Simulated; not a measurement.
## Electrostatic potentials at the O nuclei in AlHO2

Cell: an entry of the Crystallography Open Database (COD) whose atoms were relaxed with PBE, the cell held.

Space group Pnma (No. 62); a = 9.4253, b = 2.8452, c = 4.4007 Å.

| site | Wyckoff | site symmetry | x | y | z |
| --- | --- | --- | --- | --- | --- |
| Al | 4c | .m. | 0.8570 | 0.7500 | 0.0504 |
| H | 4c | .m. | 0.0926 | 0.7500 | 0.4126 |
| O9 | 4c | .m. | 0.1965 | 0.7500 | 0.7011 |
| O13 | 4c | .m. | 0.0552 | 0.7500 | 0.1964 |

One atom of each set is listed.

Level of theory: DFT, PBE, plane waves and PAW, scalar-relativistic, 420 eV cutoff, Γ-centred 3×8×5 k-points, Fermi–Dirac smearing 0.02 eV.

The potential at a nucleus is that of all electrons and the other nuclei. A higher potential binds the core electrons more strongly, so differences between sites of one element are the initial-state part of core-level shifts.

Problem. Rank the O sites by the potential at the nucleus, lowest first, and give each against the lowest.
A. O13: 1 H at 1.01 Å, 3 Al at 1.97–1.98 Å; also 1 Al at 3.05 Å
B. O9: 3 Al at 1.86–1.87 Å; also 3 H at 1.60–2.62 Å

Solution. B (0.00 V), A (0.99 V).

At this cell the PBE pressure is 4 GPa, with principal stresses up to 5 GPa in size, so it isn't the equilibrium cell of PBE.

The run behind this (16 atoms in its input) took 48 s on one thread of Arm Neoverse V2. The command was `dft run input.yaml --threads 1 --pin off --max-ram 2560MiB --backend cpu --events-out ev --progress --plain --runs-dir out`. The host was shared, and the program was a development build.
